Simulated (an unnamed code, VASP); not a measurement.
**CuO2: VASP beside the unnamed code**

File INCAR:

```
SYSTEM = CuO2
PREC     = Accurate       ! precision mode
ENCUT    = 520            ! plane-wave cutoff, eV
EDIFF    = 1E-6           ! SCF threshold, eV
ISMEAR   = -1             ! smearing method
SIGMA    = 0.05           ! smearing width, eV
LREAL    = .False.        ! projectors in reciprocal space
LASPH    = .True.         ! aspherical terms in the spheres
NELM     = 60             ! most SCF steps
ALGO     = Normal         ! electronic algorithm
ISIF     = 2              ! what is computed and relaxed
LWAVE    = .False.        ! write WAVECAR
LCHARG   = .True.         ! write CHGCAR
GGA      = PE             ! functional
LELF     = .True.         ! ELF
LVHAR    = .True.       
NBANDS   = 18             ! bands
```

KPOINTS

```
regular mesh
0
Gamma
  9 4 4
  0 0 0
```

File POSCAR:

```
CuO2
1.0
    2.4212910000      0.0000000000      0.0000000000
    0.0000000000      6.4459520000      0.0000000000
    0.0000000000      0.0000000000      7.0670430000
Cu O
1 2
Direct
    0.0000000000      0.5000000000      0.0000000000
    0.0000000000      0.5000000000      0.4124350000
    0.0000000000      0.5000000000      0.5875650000
```

Input for the unnamed code:

```yaml
crystal:
  lattice:
    - [2.421291, 0.0, 0.0]
    - [0.0, 6.445952, 0.0]
    - [0.0, 0.0, 7.067043]
  atoms:
    - { symbol: Cu, position: [0.0, 0.5, 0.0] }
    - { symbol: O, position: [0.0, 0.5, 0.412435] }
    - { symbol: O, position: [0.0, 0.5, 0.587565] }
kpoints:
  mp_grid:
    grid: [9, 4, 4]
hamiltonian:
  xc: pbe
scf:
  occupations:
    method: fermi_dirac
    width: 0.05
basis:
  ecutwfc: 470
output:
  stress: true
  eigenvalues: true
```

The cell comes from a database or a generator and needn't be the stable form of this composition.

Alike in both runs: task single point; functional PBE; k mesh 9 × 4 × 4; occupations fermi-dirac, width 0.05 eV; no spin polarisation.

```csv
,VASP,unnamed code
version,VASP 6.6.1,unnamed code
potentials or method,"VASP PAW PBE potentials, release 64 (Cu, O)","plane waves, PAW"
plane-wave cutoff (eV),520,470
valence electrons in the cell,23,31
```

|  | VASP | unnamed code | unnamed code less VASP |
| --- | --- | --- | --- |
| gap on the k mesh at the Fermi level (eV) | none | none | - |
| pressure (GPa) | -0.5 | -1.2 | -0.72 |
| largest component of the traceless stress (GPa) | 1.92 | 1.41 | -0.512 |

A gap of «none» marks a metal or a gap that the smearing closes. The two sets of potentials don't hold the same shells in valence.

Caveats: the standard files for N, O and F lose accuracy on very short bonds; an odd number of electrons without spin polarisation forces a metal; a magnetic or distorted state may lie lower; the run has no spin polarisation; semilocal functionals often make such compounds metallic where correlation or magnetic order opens a gap, which also shifts bond lengths.

How long it took:

- unnamed code: 4.6 s of wall time on 1 thread of an AMD EPYC 7R43 (Zen 3).

Each run was timed once on a host shared with other jobs, which can slow it. A time includes anything else that the run computed. The unnamed code was a development build. These times show the scale of the cost.
